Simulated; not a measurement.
CdTe, DFT, PBEsol, all-electron PAW with datasets made for the crystal, scalar-relativistic, run on 2 threads of Arm Neoverse V2 on a shared host.

Structure from Materials Project entry mp-1492 (possibly hypothetical), not relaxed further. The listed cell was then made from it by scaling, straining or moving an atom.

Command: `dft run input.yaml --threads 2 --pin off --max-ram 8192MiB --backend cpu --events-out ev --progress --plain --runs-dir out`

```yaml
crystal:
  lattice:
    - [4.5784217607, 0.0, 0.0]
    - [-2.2892108803, 3.965029554, 0.0]
    - [0.0, 0.0, 10.499976]
  atoms:
    - { symbol: Cd, position: [0.0, 0.493627, 0.6666666667] }
    - { symbol: Cd, position: [0.506373, 0.506373, 0.0] }
    - { symbol: Cd, position: [0.493627, 0.0, 0.3333333333] }
    - { symbol: Te, position: [0.0, 0.497123, 0.1666666667] }
    - { symbol: Te, position: [0.502877, 0.502877, 0.5] }
    - { symbol: Te, position: [0.497123, 0.0, 0.8333333333] }
kpoints:
  mp_grid: { grid: [9, 9, 4] }
scf:
  occupations: { method: fermi_dirac, width: 0.03 }
hamiltonian:
  xc: pbesol
  pseudopotentials: { kind: all_electron, datasets: crystal }
output:
  forces: true
  stress: true
  eigenvalues: true
  efg: { contact_densities: true }
```

**Question.** How large is the problem that the program sets up?

**Answer.** 43 irreducible k-points, 1605 plane waves at Γ, 33 bands.

**Question.** Estimate the wall time and the peak memory.

**Answer.** 35 s of wall time for 9 SCF iterations, with a peak of 1.2 GiB. Times on shared machines scatter by tens of per cent.

**Question.** And the same cell and mesh by PAW (frozen-core files), asked for forces, stress, eigenvalues, efg, on the same hardware?

**Answer.** 23 s, peak memory 0.68 GiB.
